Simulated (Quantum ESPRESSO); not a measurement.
The system is TbO2.

```
Tb O
1.0
     0.00000    2.61000    2.61000
     2.61000    0.00000    2.61000
     2.61000    2.61000    0.00000
Tb O
1 2
Direct
  0.00000 0.00000 0.00000
  0.75000 0.75000 0.75000
  0.25000 0.25000 0.25000
```

| Quantity | Value |
| --- | --- |
| Program | Quantum ESPRESSO 7.5 |
| Task | single point |
| Functional | PBEsol |
| Potentials or basis | SSSP 1.3 efficiency PBE |
| Cutoff | 748 eV |
| Density cutoff | 5987 eV |
| k mesh | 9 × 9 × 9 |
| Occupations | fermi-dirac, width 0.05 eV |
| Spin | collinear spin, ferromagnetic start |
| Starting moments | [6.0, 0.0, 0.0] μB |

On this cell: pressure 5.7 GPa; largest force zero by symmetry; net moment 6.99 μB per cell; site moments Tb +6.24; O +0.33 μB; band gap on the k mesh 0.28 eV, indirect (least direct gap 0.35 eV).

The same run follows on a disturbed copy (atoms moved at random, drawn with an rms of 0.05 Å):

```
Tb O
1.0
     0.00000    2.61000    2.61000
     2.61000    0.00000    2.61000
     2.61000    2.61000    0.00000
Tb O
1 2
Direct
  0.01799 0.97868 0.01680
  0.75033 0.75237 0.74372
  0.24539 0.24988 0.25115
```

Question: What changes?

Answer: The energy moves by +15.9 meV/atom; pressure 6.7 GPa; largest force 0.899 eV/Å; net moment 6.99 μB per cell; site moments Tb +6.23; O +0.32 μB; band gap on the k mesh 0.30 eV, indirect (least direct gap 0.36 eV).

Forces in eV/Å, atoms in the order of the input:
```
Tb   0.032 -0.895  0.077
O    0.092  0.496 -0.167
O   -0.124  0.399  0.091
```

Stress tensor (GPa, compression positive):
```
 6.87  0.42 -0.18
 0.42  6.39 -0.43
-0.18 -0.43  6.87
```

Caveats: the potentials were made for another functional, which shifts forces and pressure; the magnetic or orbital state may not be the lowest; spin-orbit coupling is left out, which moves the levels of the heavy elements; an odd mesh through Γ misses points on the zone boundary, where band edges often lie; without U or exact exchange the f levels are misplaced, which can shift volumes.

Of two timed runs behind this (PBEsol single point; inputs of 3 atoms), the shorter took 85 s of wall time and the longer 8.4 min, on 2 MPI ranks of Arm Neoverse V2. Launch command of the longer: `OMP_NUM_THREADS=1 mpirun -n 2 pw.x -nk 2 -in pw.in > pw.out`. The hosts were shared with other jobs.
